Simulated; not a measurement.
**Gradients around a point defect in HfO2 with La replacing Hf**

Defect: La replacing Hf, cell charge -1, 48 atoms; a supercell of HfO2 (baddeleyite type, P2_1/c) built from a COD entry, with the ions relaxed around the defect (PBE).

```yaml
crystal:
  lattice:
    - [-5.97666, 5.18570, 5.21387]
    - [4.25934, -5.18570, 5.21387]
    - [5.97666, 5.18570, -5.21387]
  atoms:
    - { symbol: La, position: [0.12128, 0.24331, 0.14578] }
    - { symbol: Hf, position: [0.62187, 0.74155, 0.15701] }
    - { symbol: Hf, position: [0.62606, 0.24366, 0.66068] }
    - { symbol: Hf, position: [0.12220, 0.74259, 0.65881] }
    - { symbol: Hf, position: [0.41617, 0.50913, 0.63120] }
    - { symbol: Hf, position: [0.91238, 0.00203, 0.62321] }
    - { symbol: Hf, position: [0.91524, 0.51476, 0.13564] }
    - { symbol: Hf, position: [0.42065, 0.00664, 0.13252] }
    - { symbol: Hf, position: [0.87020, 0.74917, 0.83549] }
    - { symbol: Hf, position: [0.37359, 0.25697, 0.83795] }
    - { symbol: Hf, position: [0.37757, 0.76342, 0.34400] }
    - { symbol: Hf, position: [0.87672, 0.25911, 0.34184] }
    - { symbol: Hf, position: [0.58458, 0.48939, 0.36536] }
    - { symbol: Hf, position: [0.08225, 0.99552, 0.36856] }
    - { symbol: Hf, position: [0.08426, 0.49398, 0.86816] }
    - { symbol: Hf, position: [0.57995, 0.99311, 0.86717] }
    - { symbol: O, position: [0.62082, 0.46488, 0.60376] }
    - { symbol: O, position: [0.12065, 0.96516, 0.60167] }
    - { symbol: O, position: [0.12180, 0.49450, 0.10527] }
    - { symbol: O, position: [0.62113, 0.96129, 0.10080] }
    - { symbol: O, position: [0.13900, 0.28822, 0.42195] }
    - { symbol: O, position: [0.63886, 0.78527, 0.40332] }
    - { symbol: O, position: [0.63485, 0.29119, 0.90464] }
    - { symbol: O, position: [0.13980, 0.78303, 0.90737] }
    - { symbol: O, position: [0.39756, 0.55710, 0.41420] }
    - { symbol: O, position: [0.87537, 0.03470, 0.39448] }
    - { symbol: O, position: [0.87568, 0.53125, 0.89331] }
    - { symbol: O, position: [0.37780, 0.03633, 0.89687] }
    - { symbol: O, position: [0.85644, 0.69624, 0.57711] }
    - { symbol: O, position: [0.36401, 0.21487, 0.59312] }
    - { symbol: O, position: [0.36442, 0.71461, 0.09351] }
    - { symbol: O, position: [0.84510, 0.22230, 0.09350] }
    - { symbol: O, position: [0.36092, 0.20492, 0.22888] }
    - { symbol: O, position: [0.83701, 0.70400, 0.21822] }
    - { symbol: O, position: [0.84281, 0.20301, 0.71767] }
    - { symbol: O, position: [0.33886, 0.70553, 0.71214] }
    - { symbol: O, position: [0.50329, 0.54478, 0.88362] }
    - { symbol: O, position: [0.00386, 0.01106, 0.85702] }
    - { symbol: O, position: [0.01411, 0.54798, 0.38831] }
    - { symbol: O, position: [0.51513, 0.04537, 0.38842] }
    - { symbol: O, position: [0.66363, 0.80072, 0.79572] }
    - { symbol: O, position: [0.15888, 0.29469, 0.79012] }
    - { symbol: O, position: [0.16550, 0.80560, 0.30482] }
    - { symbol: O, position: [0.66328, 0.29439, 0.28432] }
    - { symbol: O, position: [0.48654, 0.45050, 0.11148] }
    - { symbol: O, position: [0.98034, 0.92872, 0.10819] }
    - { symbol: O, position: [0.99037, 0.45406, 0.61407] }
    - { symbol: O, position: [0.49717, 0.95939, 0.61875] }
```

Atom numbers follow the list; atoms alike are taken as one site, whose name carries the number of the first.

The defect sits at fractional position (0.1213, 0.2433, 0.1458).

All values are calculated (DFT, PBE, plane waves and PAW (field gradients read without the response of the frozen cores, which leaves them typically 4 to 6 % off), scalar-relativistic, 420 eV cutoff, Γ-centred 3×4×3 k-points, Fermi–Dirac smearing 0.01 eV, cell charge -1), not measured.

Conventions: |V_zz| ≥ |V_yy| ≥ |V_xx|, η = (V_xx − V_yy)/V_zz, C_Q = eQV_zz/h.

Moments used: Q(139La) = 206.0 mb; Q(17O) = -25.58 mb; Q(177Hf) = 3365 mb.

Problem. What gradients do the nuclei at and around the defect feel?

Solution. The run is not spin-polarised.

| site | atoms alike | distance (Å) | V_zz (10²¹ V/m²) | η | C_Q (MHz) |
| --- | --- | --- | --- | --- | --- |
| La | 1 | 0.00 | 14.45 | 0.64 | 72.0 |
| O38 | 1 | 2.23 | -3.00 | 0.74 | 1.85 |
| O33 | 1 | 2.26 | -1.53 | 0.96 | 0.949 |
| O19 | 1 | 2.30 | -2.99 | 0.23 | 1.85 |
| O32 | 1 | 2.39 | -1.47 | 0.44 | 0.910 |
| O46 | 1 | 2.40 | 2.32 | 0.67 | -1.43 |
| Hf9 | 1 | 3.36 | 14.44 | 0.70 | 1175 |
| Hf2 | 1 | 5.21 | 13.46 | 0.69 | 1095 |
| O37 | 1 | 5.45 | -1.68 | 0.78 | 1.04 |

The nearest sites are listed, then the nearest (where missing) and the farthest of each element: 9 of 48 sites, with |V_zz| up to 18.76 on the others.

In the pure host the sites of Hf and O aren't cubic and carry a gradient already, which isn't given here, so their values aren't the defect's effect alone.

The impurity has 7 O at 2.23–2.43 Å.

The defect repeats with the cell of 48 atoms, so it feels its images. Hf2 and O37 lie about as near to a second image as to the first, so V_zz and η there (zeros too) aren't those beside a lone defect. A uniform background compensates the cell's charge. Without spin–orbit coupling the gradients at and beside Hf can be off by some per cent, at some sites by more. The cell keeps the host's lattice, and with the defect in it the PBE pressure is 8 GPa (in a charged cell this depends on the convention for the mean potential). Where η is near 1 the sign of V_zz means little.

Timing: the run behind this (48 atoms in its input) took 18 min of wall time on 4 threads of Intel Xeon Platinum 8259CL (Skylake/Cascade Lake), with a peak memory of 6.7 GiB. Command: `dft run input.yaml --threads 4 --pin off --max-ram 8192MiB --backend cpu --events-out ev --progress --plain --runs-dir out`. The machine was shared, and the program was a development build.
